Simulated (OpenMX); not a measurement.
A calculation with OpenMX 3.8.5 of MnPd (native input with fractional positions, structure typed inline):

File MnPd.dat:

```
System.CurrrentDirectory             ./
System.Name                          MnPd
DATA.PATH                            ./DFT_DATA13
level.of.stdout                      1
level.of.fileout                     1
Species.Number                       2
<Definition.of.Atomic.Species
  Pd  Pd7.0-s3p2d2           Pd_PBE13
  Mn  Mn6.0-s3p2d2           Mn_PBE13
Definition.of.Atomic.Species>

Atoms.Number                         2
Atoms.SpeciesAndCoordinates.Unit     FRAC
<Atoms.SpeciesAndCoordinates
    1  Pd    0.5000000000    0.5000000000    0.5000000000   8.000  8.000
    2  Mn    0.0000000000    0.0000000000    0.0000000000   9.500  5.500
Atoms.SpeciesAndCoordinates>

Atoms.UnitVectors.Unit               Ang
<Atoms.UnitVectors
     2.8770000000    0.0000000000    0.0000000000
     0.0000000000    2.8770000000    0.0000000000
     0.0000000000    0.0000000000    3.5850000000
Atoms.UnitVectors>

scf.XcType                           GGA-PBE
scf.SpinPolarization                 on
scf.ElectronicTemperature            580.226
scf.energycutoff                     400.0
scf.maxIter                          160
scf.EigenvalueSolver                 band
scf.Kgrid                            7 7 7
scf.Mixing.Type                      rmm-diisk
scf.Init.Mixing.Weight               0.01
scf.Min.Mixing.Weight                0.001
scf.Max.Mixing.Weight                0.2
scf.Mixing.History                   40
scf.Mixing.StartPulay                15
scf.criterion                        1.0e-8
scf.stress.tensor                    on
MD.Type                              nomd
```

Potentials or basis: OpenMX 2013 PBE set, Pd7.0-s3p2d2, Mn6.0-s3p2d2, grid cutoff 400 Ry.

The run is started by

```console
$ openmx MnPd.dat -nt 1 > MnPd.std
```

Q: Write the same calculation in another form: ASE script, structure from a P1 CIF.

A: As run:

Contents of run.py:

```python
from ase.io import read
from ase.calculators.openmx import OpenMX

atoms = read('MnPd.cif')

def calculator():
    omx = OpenMX(
        label='MnPd',
        command='openmx',
        nohup=True,
        xc='GGA-PBE',
        kpts=(7, 7, 7),
        system_currentdirectory='./',
        data_path='./DFT_DATA13',
        level_of_fileout=0,
        definition_of_atomic_species=[['Pd', 'Pd7.0-s3p2d2', 'Pd_PBE13'], ['Mn', 'Mn6.0-s3p2d2', 'Mn_PBE13']],
        atoms_speciesandcoordinates_unit='Ang',
        atoms_speciesandcoordinates=[['1', 'Pd', '0', '0', '0', 8.0, 8.0], ['2', 'Mn', '0', '0', '0', 9.5, 5.5]],
        scf_spinpolarization='on',
        scf_electronictemperature=580.226,
        scf_energycutoff=400.0,
        scf_maxiter=160,
        scf_eigenvaluesolver='band',
        scf_mixing_type='rmm-diisk',
        scf_init_mixing_weight=0.01,
        scf_min_mixing_weight=0.001,
        scf_max_mixing_weight=0.2,
        scf_mixing_history=40,
        scf_mixing_startpulay=15,
        scf_criterion=1e-08,
    )
    return omx

atoms.calc = calculator()
print('stress_eV_A3', atoms.get_stress().round(8).tolist())
print('forces_eV_A', atoms.get_forces().round(6).tolist())
print('energy_eV', round(atoms.get_potential_energy(), 6))
```

Contents of MnPd.cif:

```cif
data_MnPd
_cell_length_a 2.87700000
_cell_length_b 2.87700000
_cell_length_c 3.58500000
_cell_angle_alpha 90.00000000
_cell_angle_beta 90.00000000
_cell_angle_gamma 90.00000000
_space_group_name_H-M_alt 'P1'
_space_group_name_Hall 'P 1'
_space_group_IT_number 1
loop_
_space_group_symop_operation_xyz
'x,y,z'
loop_
_atom_site_label
_atom_site_type_symbol
_atom_site_symmetry_multiplicity
_atom_site_Wyckoff_symbol
_atom_site_fract_x
_atom_site_fract_y
_atom_site_fract_z
_atom_site_occupancy
Pd1 Pd 1 a 0.5000000000 0.5000000000 0.5000000000 1
Mn1 Mn 1 a 0.0000000000 0.0000000000 0.0000000000 1
```

Potentials or basis: OpenMX 2013 PBE set, Pd7.0-s3p2d2, Mn6.0-s3p2d2, grid cutoff 400 Ry.

Run with:

```sh
$ python run.py > run.log
```

Both were run:

|  | native input with fractional positions, structure typed inline | ASE script, structure from a P1 CIF |
| --- | --- | --- |
| Pressure | 6.2 GPa | 6.1 GPa |
| Band gap on the k mesh | none (metal or under the smearing width) | none (metal or under the smearing width) |
| Net moment | 4.43 μB per cell | 4.43 μB per cell |
| Site moments | Pd +0.18; Mn +4.25 μB | Pd +0.18; Mn +4.25 μB |
| Mulliken charges | Pd -0.31; Mn +0.31 e | Pd -0.31; Mn +0.31 e |

Keys that steer only the numerical path or the files written may differ.

Caveat: Mulliken charges move with the basis; the basis of atomic orbitals isn't converged, which shifts pressures, moduli and gaps.

Run times: of two timed runs behind this (PBE single point; inputs of 2 atoms), the shorter took 2.5 min of wall time and the longer 3 min, on one thread of Arm Neoverse V1 or Arm Neoverse V2. The hosts were shared with other jobs, which can slow a run.
